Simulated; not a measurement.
# Two states of SrCuO$_{2}$

```
Sr Cu O
1.0
     1.80479    8.26509    0.00000
     1.80479   -8.26509    0.00000
     0.00000    0.00000   -3.97004
Sr Cu O
2 2 4
Direct
  0.33140 0.66860 0.75000
  0.66860 0.33140 0.25000
  0.06100 0.93900 0.75000
  0.93900 0.06100 0.25000
  0.94500 0.05500 0.75000
  0.05500 0.94500 0.25000
  0.17800 0.82200 0.75000
  0.82200 0.17800 0.25000
```

The numbers come from plane-wave PAW DFT: r2SCAN, with U_eff = 5.76 eV on Cu d (all-electron-ortho-atomic projectors), 500 eV, 5×5×5 Γ-centred k points, fermi-dirac occupations (width 0.1 eV). Nothing was relaxed.

State A: Cu3 up, Cu4 up (collinear spin). State B: Cu3 up, Cu4 down (collinear spin).

Question: Which state is lower, and how do they differ?

Answer: State A is lower by 2.8 meV an atom at zero smearing.

```csv
state,free energy (meV/atom),largest moment in a small sphere (μB),net moment (μB/cell),gap on mesh (eV),pressure (GPa),largest force (eV/Å)
A,0.0,0.69,1.99,0.73,-2.9,0.19
B,2.8,0.70,0.00,0.97,-2.9,0.17
```

Origin: a database entry at a rescaled volume. Caveats: an odd or shifted mesh can miss the band edges, so this level's true gap may be smaller.

Run times: of two timed runs behind this (inputs of 8 atoms), the shorter took 2.7 min of wall time and the longer 2.9 min, on one thread (processor not recorded). The program was a development build.
